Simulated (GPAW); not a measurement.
Crystal: SnSe.

```
CELL_PARAMETERS angstrom
0.00000 3.01000 3.01000
3.01000 0.00000 3.01000
3.01000 3.01000 0.00000
ATOMIC_POSITIONS crystal
Sn 0.00000 0.00000 0.00000
Se 0.50000 0.50000 0.50000
```

Measurements of this composition are mostly on another form, of space group No. 62.

- Program: GPAW 26.7.0
- Task: relaxation of cell and atoms
- Functional: LDA
- Potentials or basis: the program's PAW data sets (release 1.2.1) made for this functional
- Cutoff: 600 eV
- Basis: pw
- k mesh: 8 × 8 × 8
- Occupations: fermi-dirac, width 0.05 eV
- Spin: no spin polarisation

At the start: pressure -3.5 GPa; volume 27.27 Å³/atom.

Problem. Where does the relaxation end?

Solution. Over 4 steps the energy falls by 20.4 meV/atom and the volume is 25.51 Å³/atom (-6.5 %); space group Fm-3m (No. 225, to 0.05 Å).

The path:
```csv
step,energy change (eV),largest force (eV/Å),pressure (GPa),volume (Å³)
1,0.0000,0.0000,-3.51,54.54
2,-0.0138,0.0000,-2.92,53.85
3,-0.0405,0.0000,0.28,50.77
4,-0.0407,0.0000,-0.02,51.02
```

Final structure:
```
Sn Se
1.0
     0.00000    2.94379    2.94379
     2.94379    0.00000    2.94379
     2.94379    2.94379    0.00000
Sn Se
1 1
Direct
  0.00000 0.00000 0.00000
  0.50000 0.50000 0.50000
```

Caveat: the real-space grid changes only in steps as the cell moves.

Cost: the LDA cell relaxation behind this (2 atoms in its input) took 68 s of wall time on one thread of Arm Neoverse V1. The host was shared with other jobs.
